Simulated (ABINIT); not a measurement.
CuO in ABINIT: convergence with pawecutdg

The system is CuO.

```
CELL_PARAMETERS angstrom
1.99097 -2.15355 0.00000
1.99097 2.15355 0.00000
0.00000 0.00000 5.15593
ATOMIC_POSITIONS crystal
Cu 0.50000 0.00000 0.00000
Cu 0.00000 0.50000 0.50000
O 0.50000 0.50000 0.25000
O 0.50000 0.50000 0.75000
```

Measurements of this composition are mostly on another form, of space group No. 15.

```yaml
Program: ABINIT 10.8.3 (patched build)
Task: single point
Functional: PBE
Potentials_or_basis: JTH PAW PBE v2.0
Cutoff: 707 eV
k_mesh: 9 × 9 × 5
Occupations: gaussian, width 0.1 eV
Spin: no spin polarisation
```

These are the settings of the first run; the series varies pawecutdg, with any setting tied to it.

Hardware: 4 MPI ranks on Arm Neoverse V2, with other jobs on the host.

| pawecutdg | energy less the tightest run, at zero smearing (meV/atom) | pressure (GPa) | SCF cycles | CPU time (s) |
| --- | --- | --- | --- | --- |
| 26.8 | -0.32 | 1.22 | 16 | 160 |
| 31.2 | 0.07 | 1.27 | 17 | 170 |
| 39 | -0.16 | 1.26 | 17 | 170 |
| 46.8 | 0.08 | 1.21 | 17 | 170 |
| 57.2 | 0.04 | 1.22 | 17 | 170 |
| 70.2 | -0.02 | 1.25 | 17 | 170 |
| 85.8 | 0.00 | 1.24 | 18 | 180 |

Against the tightest run, the energy stays within 1 meV/atom from 26.8 on; the pressure stays within 0.1 GPa from 26.8 on. The tightest run that finished is the yardstick and may itself not be fully converged.

Caveat, for the tightest run too: the run has no spin polarisation.
